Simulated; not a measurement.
Crystal: LiBr.

```
CELL_PARAMETERS angstrom
0.00000 2.75065 2.75065
2.75065 0.00000 2.75065
2.75065 2.75065 0.00000
ATOMIC_POSITIONS crystal
Br 0.50000 0.50000 0.50000
Li 0.00000 0.00000 0.00000
```

Base run:

```yaml
Program: an electronic-structure code
Functional: PBE
Potentials_or_basis: all-electron LAPW, scalar-relativistic
Cutoff: 142 eV (chosen from the basis error)
Basis_error_allowed: 0.001 eV/atom
k_mesh: 8 × 8 × 8
Occupations: gaussian, width 0.05 eV
Spin: no spin polarisation
```

Its results: band gap on the k mesh 4.94 eV, direct; pressure 0.1 GPa.

Problem. After a change of settings the same cell gave: band gap on the k mesh 5.09 eV, direct; pressure 1.7 GPa. Which change was it?
A. functional from PBE to PBEsol; occupations from gaussian, width 0.05 eV to gaussian, width 0.1 eV
B. functional from PBE to BLYP
C. functional from PBE to LDA; spin from no spin polarisation to collinear spin, ferromagnetic start

Solution. B.

BLYP binds less tightly than PBE, so the same cell stands under more pressure.

Time and hardware: 5 timed runs behind this (inputs of 2 atoms) needed 2.8 to 8 s of wall time each (median 2.9 s), on one thread of Arm Neoverse V1. The hosts were shared with other jobs. The program was a development build.
